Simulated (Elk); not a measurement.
# GdNi (Cmcm): Fourier components of the computed spin density

```
Gd Ni
1.0
     1.88900   -5.18250    0.00000
     1.88900    5.18250    0.00000
     0.00000    0.00000    4.22100
Gd Ni
2 2
Direct
  0.86000 0.14000 0.25000
  0.14000 0.86000 0.75000
  0.57200 0.42800 0.25000
  0.42800 0.57200 0.75000
```

The geometry is a structure as deposited in COD, held fixed and not relaxed.

Settings: LDA, 6×6×5 k mesh, Fermi–Dirac smearing of 0.05 eV. Elk is version 11.2.3 with local patches, all-electron APW+lo. Site moments are integrated in spheres about the atoms. Seed fields start moments on Gd1↑, Gd2↑. DFT+U: U = 4.5 eV, J = 0.5 eV on Gd f.

Site moments (μB): Gd1 7.15, Gd2 7.15, Ni3 -0.05, Ni4 -0.05. Cell moment 14.73 μB.

F_M is the Fourier component of the spin density over the cell (no orbital part, no thermal factor), F_c that of the electron density; indices refer to the reciprocal vectors of the cell shown.

```json
{"h k l": "0 0 0", "equivalent reflections": "1", "sin θ/λ (1/Å)": "0.000", "size of F_M (μB/cell)": "14.731", "size of F_c (e/cell)": "184.00"}
{"h k l": "1 -1 0", "equivalent reflections": "2", "sin θ/λ (1/Å)": "0.096", "size of F_M (μB/cell)": "2.670", "size of F_c (e/cell)": "10.03"}
{"h k l": "0 0 1", "equivalent reflections": "2", "sin θ/λ (1/Å)": "0.118", "size of F_M (μB/cell)": "0.000", "size of F_c (e/cell)": "0.00"}
{"h k l": "-1 0 0", "equivalent reflections": "4", "sin θ/λ (1/Å)": "0.141", "size of F_M (μB/cell)": "?", "size of F_c (e/cell)": "27.99"}
{"h k l": "-1 1 1", "equivalent reflections": "4", "sin θ/λ (1/Å)": "0.153", "size of F_M (μB/cell)": "12.023", "size of F_c (e/cell)": "71.70"}
{"h k l": "0 -1 1", "equivalent reflections": "8", "sin θ/λ (1/Å)": "0.184", "size of F_M (μB/cell)": "8.627", "size of F_c (e/cell)": "102.60"}
{"h k l": "2 -2 0", "equivalent reflections": "2", "sin θ/λ (1/Å)": "0.193", "size of F_M (μB/cell)": "10.203", "size of F_c (e/cell)": "?"}
{"h k l": "1 -2 0", "equivalent reflections": "4", "sin θ/λ (1/Å)": "0.196", "size of F_M (μB/cell)": "9.559", "size of F_c (e/cell)": "101.92"}
{"h k l": "2 -2 1", "equivalent reflections": "4", "sin θ/λ (1/Å)": "0.226", "size of F_M (μB/cell)": "3.605", "size of F_c (e/cell)": "78.41"}
{"h k l": "2 -1 1", "equivalent reflections": "8", "sin θ/λ (1/Å)": "0.229", "size of F_M (μB/cell)": "?", "size of F_c (e/cell)": "89.79"}
{"h k l": "0 0 2", "equivalent reflections": "2", "sin θ/λ (1/Å)": "0.237", "size of F_M (μB/cell)": "9.689", "size of F_c (e/cell)": "141.57"}
{"h k l": "1 -1 2", "equivalent reflections": "4", "sin θ/λ (1/Å)": "0.256", "size of F_M (μB/cell)": "1.808", "size of F_c (e/cell)": "6.53"}
{"h k l": "1 1 0", "equivalent reflections": "2", "sin θ/λ (1/Å)": "0.265", "size of F_M (μB/cell)": "8.931", "size of F_c (e/cell)": "135.83"}
{"h k l": "-3 2 0", "equivalent reflections": "4", "sin θ/λ (1/Å)": "0.275", "size of F_M (μB/cell)": "2.760", "size of F_c (e/cell)": "4.59"}
{"h k l": "0 1 2", "equivalent reflections": "8", "sin θ/λ (1/Å)": "0.276", "size of F_M (μB/cell)": "5.683", "size of F_c (e/cell)": "25.67"}
{"h k l": "0 2 0", "equivalent reflections": "4", "sin θ/λ (1/Å)": "0.282", "size of F_M (μB/cell)": "1.682", "size of F_c (e/cell)": "5.99"}
{"h k l": "3 -3 0", "equivalent reflections": "2", "sin θ/λ (1/Å)": "0.289", "size of F_M (μB/cell)": "4.588", "size of F_c (e/cell)": "15.54"}
{"h k l": "-1 -1 1", "equivalent reflections": "4", "sin θ/λ (1/Å)": "0.290", "size of F_M (μB/cell)": "0.000", "size of F_c (e/cell)": "0.00"}
```

Q: What belongs in the row "-1 0 0", column "size of F_M (μB/cell)"?

A: 8.045.

Q: Fill in "size of F_M (μB/cell)" for the row "2 -1 1".

A: 4.711.

Q: Fill in "size of F_c (e/cell)" for the row "2 -2 0".

A: 109.27.

Elk makes no search for lower states. Spin–orbit coupling is left out although heavy atoms are present. With open f shells a run can end in a state that isn't the lowest. These are results for the start and cell typed. The real compound can order otherwise, in a larger cell, or not at all, since semilocal functionals at zero temperature often overstate magnetism.

A run of the Elk calculation behind this (4 atoms in its input) needed 3.4 min on 2 threads of Arm Neoverse V2. The command was `OMP_NUM_THREADS=2 elk`. The host was shared with other jobs, which can slow a run.
